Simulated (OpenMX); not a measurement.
# TiS (P-6m2) in OpenMX: equation of state, part 2 of 2

OpenMX 3.8.5. The steps go on from the part before.

### 5 Single point, PBE, 15.46 Å³/atom (volume scaled by 1.04)

TiS.dat

```
System.CurrrentDirectory             ./
System.Name                          TiS
DATA.PATH                            ./DFT_DATA13
level.of.stdout                      1
level.of.fileout                     0
Species.Number                       2
<Definition.of.Atomic.Species
  Ti  Ti7.0-s3p2d1           Ti_PBE13
  S   S7.0-s2p2d1f1          S_PBE13
Definition.of.Atomic.Species>

Atoms.Number                         2
Atoms.SpeciesAndCoordinates.Unit     FRAC
<Atoms.SpeciesAndCoordinates
    1  Ti    0.6666666667    0.3333333333    0.0000000000   6.000  6.000
    2  S     0.0000000000    0.0000000000    0.5000000000   3.000  3.000
Atoms.SpeciesAndCoordinates>

Atoms.UnitVectors.Unit               Ang
<Atoms.UnitVectors
     3.3101648012    0.0000000000    0.0000000000
    -1.6550824006    2.8666868085    0.0000000000
     0.0000000000    0.0000000000    3.2593967294
Atoms.UnitVectors>

scf.XcType                           GGA-PBE
scf.SpinPolarization                 off
scf.ElectronicTemperature            580.226
scf.maxIter                          100
scf.EigenvalueSolver                 band
scf.Kgrid                            9 9 9
scf.Mixing.Type                      rmm-diisk
scf.Init.Mixing.Weight               0.05
scf.Min.Mixing.Weight                0.001
scf.Max.Mixing.Weight                0.3
scf.Mixing.History                   25
scf.Mixing.StartPulay                8
scf.criterion                        1.0e-8
MD.Type                              nomd
scf.Ngrid                            32 32 36
scf.energycutoff                     350.0
```

Potentials or basis: OpenMX 2013 PBE set, Ti7.0-s3p2d1, S7.0-s2p2d1f1, fixed grid of 32 × 32 × 36 points.

The run is started by

```
$ openmx TiS.dat -nt 1 > TiS.std
```

TiS.out:

```text
Required cutoff energy (Ryd) for 3D-grids = 341.9744
      Used cutoff energy (Ryd) for 3D-grids = 344.3829, 344.3829, 337.1573
  Num. of grids of a-, b-, and c-axes = 32, 32, 36

  Num.Grid1.    32
  Num.Grid2.    32
  Num.Grid3.    36

  Cell_Volume =    208.719774547718 (Bohr^3)
  GridVol     =      0.005661886245 (Bohr^3)
  Cell vectors (bohr) of the grid cell (gtv)
    gtv_a =  0.195478264103,  0.000000000000,  0.000000000000
    gtv_b = -0.097739132052,  0.169289142598,  0.000000000000
    gtv_c =  0.000000000000,  0.000000000000,  0.171093519629
    |gtv_a| =  0.195478264103
    |gtv_b| =  0.195478264101
    |gtv_c| =  0.171093519629

***********************************************************

***********************************************************
                  SCF history at MD= 1
***********************************************************

   SCF=   1  NormRD=  1.000000000000  Uele= -17.182462636308
   SCF=   2  NormRD=  0.639881252112  Uele= -17.227447446922
   SCF=   3  NormRD=  0.516627497990  Uele= -17.286048073856
   SCF=   4  NormRD=  0.278830417072  Uele= -17.412756786447
   SCF=   5  NormRD=  0.183503238727  Uele= -17.452720940271
   SCF=   6  NormRD=  0.128315849293  Uele= -17.460438844382
   SCF=   7  NormRD=  0.090012768840  Uele= -17.464726531126
   SCF=   8  NormRD=  0.063358531405  Uele= -17.466594510914
   SCF=   9  NormRD=  0.001868137362  Uele= -17.466694869439
   SCF=  10  NormRD=  0.000766990940  Uele= -17.466126284426
   SCF=  11  NormRD=  0.000892001902  Uele= -17.466661990517
   SCF=  12  NormRD=  0.000016505791  Uele= -17.466287171591
   SCF=  13  NormRD=  0.000002079753  Uele= -17.466294142793
   SCF=  14  NormRD=  0.000000419766  Uele= -17.466293929534
   SCF=  15  NormRD=  0.000000059233  Uele= -17.466293921148

***********************************************************
        Total energy (Hartree) at MD = 1
***********************************************************

  Uele.        -17.466293921148

  Ukin.         27.728999199765
  UH0.       -1084.867806081791
  UH1.           0.004374360439
  Una.         -39.363671527024
  Unl.           7.315681095896
  Uxc0.         -5.652906357163
  Uxc1.         -5.652906357163
  Ucore.      1030.526562335231
  Uhub.          0.000000000000
  Ucs.           0.000000000000
  Uzs.           0.000000000000
  Uzo.           0.000000000000
  Uef.           0.000000000000
  UvdW           0.000000000000
  Utot.        -69.961673331810

  Note:
[... 19 lines left out ...]
  (see also PRB 72, 045121(2005) for the energy contributions)

  Chemical potential (Hartree)      -0.203373751770

***********************************************************
           Eigenvalues (Hartree) of SCF KS-eq.
***********************************************************

   Chemical Potential (Hatree) =  -0.20337375177050
   Number of States            =  17.99999999999995
   Eigenvalues
              Up-spin           Down-spin

   kloop=0
   k1=  -0.44444 k2=  -0.44445 k3=  -0.44444

    1   -2.31613394157936  -2.31613394157936
    2   -1.45052758099146  -1.45052758099146
    3   -1.44490143234878  -1.44490143234878
    4   -1.44136424297846  -1.44136424297846
    5   -0.69505248945680  -0.69505248945680
    6   -0.42996672946890  -0.42996672946890
[... 8 lines left out ...]
   15    0.05475471037198   0.05475471037198
   16    0.05811178552379   0.05811178552379
   [... 18 higher levels ...]

   kloop=1
   k1=  -0.44444 k2=  -0.44445 k3=  -0.33333

    1   -2.31623576295302  -2.31623576295302
    2   -1.44947281975764  -1.44947281975764
    3   -1.44511967151459  -1.44511967151459
    4   -1.44145987243754  -1.44145987243754
    5   -0.69903053967133  -0.69903053967133
    6   -0.43811626009712  -0.43811626009712
[... 8 lines left out ...]
   15    0.07104051801086   0.07104051801086
   16    0.10105617062461   0.10105617062461
   [... 18 higher levels ...]

   [... 362 further k-points ...]

   kloop=364
   k1=   0.00000 k2=  -0.00000 k3=   0.00000

    1   -2.31720937545370  -2.31720937545370
    2   -1.44680370888107  -1.44680370888107
    3   -1.44012759018812  -1.44012759018812
    4   -1.44008015924733  -1.44008015924733
    5   -0.77144817850437  -0.77144817850437
    6   -0.31498500218666  -0.31498500218666
[... 8 lines left out ...]
   15    0.11414524898986   0.11414524898986
   16    0.11423558228685   0.11423558228685
   [... 18 higher levels ...]

***********************************************************
                   Mulliken populations
***********************************************************

  Total spin moment (muB)   0.000000000

                    Up spin      Down spin     Sum           Diff
      1   Ti      5.851454760  5.851454760  11.702909521   0.000000000
      2    S      3.148545240  3.148545240   6.297090479   0.000000000

 Sum of MulP: up   =     9.00000 down          =     9.00000
              total=    18.00000 ideal(neutral)=    18.00000

  Decomposed Mulliken populations

    1   Ti          Up spin      Down spin     Sum           Diff
            multiple
  s           0    1.009885342  1.009885342   2.019770683   0.000000000
   sum over m      1.009885342  1.009885342   2.019770683   0.000000000
  s           1    0.145152271  0.145152271   0.290304543   0.000000000
   sum over m      0.145152271  0.145152271   0.290304543   0.000000000
  s           2    0.009356436  0.009356436   0.018712872   0.000000000
   sum over m      0.009356436  0.009356436   0.018712872   0.000000000
   sum over m+mul  1.164394049  1.164394049   2.328788098   0.000000000
  px          0    0.989689168  0.989689168   1.979378336   0.000000000
  py          0    0.989706143  0.989706143   1.979412286   0.000000000
  pz          0    0.989641279  0.989641279   1.979282558   0.000000000
   sum over m      2.969036590  2.969036590   5.938073179   0.000000000
  px          1    0.081760767  0.081760767   0.163521534   0.000000000
  py          1    0.081722957  0.081722957   0.163445915   0.000000000
  pz          1    0.058522641  0.058522641   0.117045283   0.000000000
   sum over m      0.222006366  0.222006366   0.444012731   0.000000000
   sum over m+mul  3.191042955  3.191042955   6.382085911   0.000000000
  d3z^2-r^2   0    0.356519078  0.356519078   0.713038156   0.000000000
  dx^2-y^2    0    0.332418730  0.332418730   0.664837459   0.000000000
  dxy         0    0.334854296  0.334854296   0.669708592   0.000000000
  dxz         0    0.236242842  0.236242842   0.472485684   0.000000000
  dyz         0    0.235982810  0.235982810   0.471965621   0.000000000
   sum over m      1.496017756  1.496017756   2.992035512   0.000000000
   sum over m+mul  1.496017756  1.496017756   2.992035512   0.000000000

    2    S          Up spin      Down spin     Sum           Diff
            multiple
  s           0    0.885428152  0.885428152   1.770856303   0.000000000
   sum over m      0.885428152  0.885428152   1.770856303   0.000000000
  s           1    0.011891501  0.011891501   0.023783002   0.000000000
   sum over m      0.011891501  0.011891501   0.023783002   0.000000000
   sum over m+mul  0.897319653  0.897319653   1.794639305   0.000000000
  px          0    0.711358097  0.711358097   1.422716193   0.000000000
  py          0    0.711469144  0.711469144   1.422938287   0.000000000
  pz          0    0.703570729  0.703570729   1.407141459   0.000000000
   sum over m      2.126397970  2.126397970   4.252795939   0.000000000
  px          1    0.004976010  0.004976010   0.009952019   0.000000000
  py          1    0.004933197  0.004933197   0.009866394   0.000000000
  pz          1   -0.000261778 -0.000261778  -0.000523557   0.000000000
   sum over m      0.009647428  0.009647428   0.019294856   0.000000000
   sum over m+mul  2.136045398  2.136045398   4.272090796   0.000000000
  d3z^2-r^2   0    0.030304066  0.030304066   0.060608132   0.000000000
  dx^2-y^2    0    0.027622684  0.027622684   0.055245367   0.000000000
  dxy         0    0.027639868  0.027639868   0.055279735   0.000000000
  dxz         0    0.026993542  0.026993542   0.053987083   0.000000000
  dyz         0    0.026875750  0.026875750   0.053751501   0.000000000
   sum over m      0.139435909  0.139435909   0.278871818   0.000000000
   sum over m+mul  0.139435909  0.139435909   0.278871818   0.000000000
  f5z^2-3r^2  0   -0.007789462 -0.007789462  -0.015578924   0.000000000
  f5xz^2-xr^2 0    0.004159099  0.004159099   0.008318198   0.000000000
  f5yz^2-yr^2 0    0.004127245  0.004127245   0.008254489   0.000000000
  fzx^2-zy^2  0   -0.007498447 -0.007498447  -0.014996894   0.000000000
  fxyz        0   -0.007523909 -0.007523909  -0.015047818   0.000000000
  fx^3-3*xy^2 0    0.001491037  0.001491037   0.002982074   0.000000000
  f3yx^2-y^3  0   -0.011221283 -0.011221283  -0.022442567   0.000000000
   sum over m     -0.024255720 -0.024255720  -0.048511440   0.000000000
   sum over m+mul -0.024255720 -0.024255720  -0.048511440   0.000000000

***********************************************************
       xyz-coordinates (Ang) and forces (Hartree/Bohr)
***********************************************************

<coordinates.forces
  2
    1    Ti     1.65508   0.95556   0.00000  -0.000073236793  0.000073151934 -0.000000000040
    2     S     0.00000   0.00000   1.62970   0.000047686651 -0.000058394830  0.000000000041
coordinates.forces>

***********************************************************
       Fractional coordinates of the final structure
***********************************************************

     1     Ti     0.66666666670000   0.33333333330000   0.00000000000000
     2      S     0.00000000000000   0.00000000000000   0.50000000000000
```

Results:

```
Free energy            : -1903.7577 eV
Largest force          : 0.005 eV/Å
Band gap on the k mesh : none (metal or under the smearing width)
Mulliken charges       : Ti +0.30; S -0.30 e
```

Caveat: the transition metal has a single d function, too few for pressures, volumes and moments; Mulliken charges move with the basis; the basis of atomic orbitals isn't converged, which shifts pressures, moduli and gaps.

### 6 Single point, PBE, 13.98 Å³/atom (volume scaled by 0.94)

Edit TiS.dat of step 5 so:

```diff
@@ -20,5 +20,5 @@
 <Atoms.UnitVectors
-     3.3101648012    0.0000000000    0.0000000000
-    -1.6550824006    2.8666868085    0.0000000000
-     0.0000000000    0.0000000000    3.2593967294
+     3.2004751124    0.0000000000    0.0000000000
+    -1.6002375562    2.7716927515    0.0000000000
+     0.0000000000    0.0000000000    3.1513893538
 Atoms.UnitVectors>
```

Potentials or basis: OpenMX 2013 PBE set, Ti7.0-s3p2d1, S7.0-s2p2d1f1, fixed grid of 32 × 32 × 36 points.

The run is started by

```
$ openmx TiS.dat -nt 1 > TiS.std
```

Results (log left out):

```
Free energy            : -1903.7156 eV
Largest force          : 0.004 eV/Å
Band gap on the k mesh : none (metal or under the smearing width)
Mulliken charges       : Ti +0.28; S -0.28 e
```

Caveat: the transition metal has a single d function, too few for pressures, volumes and moments; Mulliken charges move with the basis; the basis of atomic orbitals isn't converged, which shifts pressures, moduli and gaps.

### 7 Single point, PBE, 15.76 Å³/atom (volume scaled by 1.06)

Edit TiS.dat of step 6 so:

```diff
@@ -20,5 +20,5 @@
 <Atoms.UnitVectors
-     3.2004751124    0.0000000000    0.0000000000
-    -1.6002375562    2.7716927515    0.0000000000
-     0.0000000000    0.0000000000    3.1513893538
+     3.3312492219    0.0000000000    0.0000000000
+    -1.6656246110    2.8849464525    0.0000000000
+     0.0000000000    0.0000000000    3.2801577779
 Atoms.UnitVectors>
```

The run is started by

```
$ openmx TiS.dat -nt 1 > TiS.std
```

Results (log left out):

```yaml
Free_energy: -1903.7355 eV
Largest_force: 0.006 eV/Å
Band_gap_on_the_k_mesh: none (metal or under the smearing width)
Mulliken_charges: Ti +0.30; S -0.30 e
```

Caveat: the transition metal has a single d function, too few for pressures, volumes and moments; Mulliken charges move with the basis; the basis of atomic orbitals isn't converged, which shifts pressures, moduli and gaps.

### 8 Equation of state, PBE

Potentials or basis: OpenMX 2013 PBE set, Ti7.0-s3p2d1, S7.0-s2p2d1f1, fixed grid of 32 × 32 × 36 points.

This step only gathers the single runs of the series.

Results:

| Property | Result |
| --- | --- |
| Equilibrium volume | 14.91 Å³/atom (rough: see the caveat) |
| Bulk modulus at fixed shape and positions | 144 GPa (rough) |

Energy against volume, from the lowest point:
```csv
volume (Å³/atom),energy (meV/atom)
13.978,29.58
14.275,13.10
14.572,3.49
14.870,0.00
15.167,1.81
15.465,8.54
15.762,19.62
```

